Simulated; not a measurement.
Set up this calculation, as the native input.

```
Task                : band structure
Functional          : r2SCAN
Potentials or basis : all-electron LAPW, scalar-relativistic
Cutoff              : 301 eV (chosen from the basis error)
Basis error allowed : 0.001 eV/atom
k mesh              : 10 × 10 × 12
Occupations         : fermi-dirac, width 0.05 eV
Spin                : no spin polarisation
```

LiO:

```
O Li
1.0
     2.67161    0.00000    0.00000
     0.00000    2.67161    0.00000
     0.00000    0.00000    2.13188
O Li
1 1
Direct
  0.50000 0.50000 0.50000
  0.00000 0.00000 0.00000
```

The cell comes from a database or a generator and needn't be the stable form of this composition.

These files were run (other wordings do the same):

input.yaml

```yaml
crystal:
  lattice:
    - [2.671606, 0.0, 0.0]
    - [0.0, 2.671606, 0.0]
    - [0.0, 0.0, 2.131882]
  atoms:
    - { symbol: O, position: [0.5, 0.5, 0.5] }
    - { symbol: Li, position: [0.0, 0.0, 0.0] }
kpoints:
  mp_grid: { grid: [10, 10, 12] }
  band_path:
    path:
      - [0.0, 0.0, 0.0]
      - [0.0, 0.5, 0.0]
      - [0.5, 0.5, 0.0]
      - [0.0, 0.0, 0.0]
      - [0.0, 0.0, 0.5]
      - [0.0, 0.5, 0.5]
      - [0.5, 0.5, 0.5]
      - [0.0, 0.0, 0.5]
    npoints: 6
scf:
  occupations: { method: fermi_dirac, width: 0.05 }
hamiltonian:
  xc: r2scan
  pseudopotentials: { kind: all_electron, lapw: { basis_error: 0.001 } }
output:
  forces: true
  stress: true
  eigenvalues: true
```

Potentials or basis: all-electron LAPW, scalar-relativistic.

Command:

```bash
$ dft run input.yaml --threads 1 --pin off --max-ram 3072MiB --backend cpu --events-out ev --progress --plain --runs-dir out
```

Results of the run:

| Item | Value |
| --- | --- |
| Pressure | -5.7 GPa |
| Band gap along the path | none (metal or under the smearing width) |

Caveat: an odd number of electrons without spin polarisation forces a metal; a magnetic or distorted state may lie lower.

Wall time 20 s on 1 thread of Arm Neoverse N1 (shared host), peak memory 0.34 GiB.
